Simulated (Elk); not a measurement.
An Elk run on Ga with settings drawn from a wide range, so not all are converged; totals and levels move with the basis, and no second program has checked them. Level of theory: DFT, Wu-Cohen GGA, all-electron APW+lo, Dirac cores, scalar-relativistic bands (Elk 11.2.3 with local patches). Elk's input is in atomic units.

Command: `OMP_NUM_THREADS=1 elk` The run took 27 s on 1 thread of Arm Neoverse V1 (shared host), peak memory 0.09 GiB.

```
tasks
  0
  110
  115

xctype
  26

rgkmax
  5.5

gmaxvr
  18

lmaxapw
  8

lmaxo
  8

lmaxi
  3

nrmtscf
  1.5

nempty
  6

epspot
  1e-07

epsengy
  1e-05

maxscl
  60

swidth
  0.002

stype
  3

lradstp
  4

mixtype
  1

hmaxvr
  6

nxlo
  2

tforce
  .true.

autolinengy
  .true.

sppath
  './'

avec
  2.64788321683 -7.70911191077 0.00000000000
  2.64788321683 7.70911191077 0.00000000000
  -0.22486424464 0.00000000000 6.37546224270

atoms
  1
  'Ga.in'
  2
  0.869000000000 0.131000000000 0.250000000000   0.000 0.000 0.000
  0.131000000000 0.869000000000 0.750000000000   0.000 0.000 0.000

ngridk
  7 7 5
```

Muffin-tin radii in the species files: Ga 2.22 bohr.

The geometry is COD entry 9011089, unchecked; take it as a test cell. The listed cell was then made from it by scaling, straining or moving an atom.

Question: What does the run give?

Answer: It converged; total energy -3887.2192 Ha, charge error 0.0039 e; sphere charges Ga1 29.20, Ga2 29.20 e; gap none; Ga1 core levels 1s 10219.8, 2s 1256.6, 2p1/2 1112.3, 2p3/2 1084.6, 3s 143.2, 3p1/2 96.5, 3p3/2 92.9 eV below the Fermi level; 21 SCF iterations.
